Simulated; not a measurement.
**Ag2S: do energies and stresses tell the same story?**

Computed with DFT PBE, scalar-relativistic, plane waves, PAW.

Settings: cutoff 420 eV, Γ-centred mesh 12×12×12 on the computed 3-atom cell, Gaussian smearing of 0.10 eV; no spin polarisation.

Relaxed cell: Fm-3m, a = 6.235 Å, b = 6.235 Å, c = 6.235 Å, α = 90.00°, β = 90.00°, γ = 90.00°, 3 atoms in the primitive cell. This fluorite-type form isn't the usual stable structure of the compound.

Energies at zero smearing and pressures from the stress tensor, at volumes with shape and atoms relaxed:
| V (Å³/atom) | E − E(first) (meV/atom) | P (GPa) |
| --- | --- | --- |
| 17.779 | 0.00 | 11.47 |
| 18.385 | -36.12 | 7.75 |
| 18.991 | -59.43 | 4.67 |
| 19.597 | -72.12 | 2.12 |
| 20.203 | -76.00 | 0.00 |
| 20.809 | -72.58 | -1.76 |
| 21.416 | -63.10 | -3.21 |
| 22.224 | -42.82 | -4.77 |

**Question.** Check P = −dE/dV between neighbouring volumes, and get the bulk modulus from the pressures alone.

**Answer.** With 1 eV/Å³ = 160.2 GPa:
```csv
middle V (Å³/atom),−ΔE/ΔV (GPa),mean P (GPa)
18.082,9.549,9.606
18.688,6.160,6.207
19.294,3.355,3.392
19.900,1.026,1.058
20.506,-0.904,-0.878
21.112,-2.505,-2.483
21.820,-4.022,-3.990
```

The two differ by 0.06 GPa at most. The mean of two end pressures misses the average over a step by about ΔV² P″/12, up to 0.06 GPa here; with that taken off 0.00 GPa remains. Around V = 20.203 Å³/atom, the two neighbours give B = −V ΔP/ΔV = 20.203 × 3.87 / 1.212 = 64.5 GPa, against B0 = 64.2 GPa from the Birch–Murnaghan fit of the energies.

Cost: 9 runs of about 1.7 core-minutes in all, on Arm Neoverse V1 (shared hosts).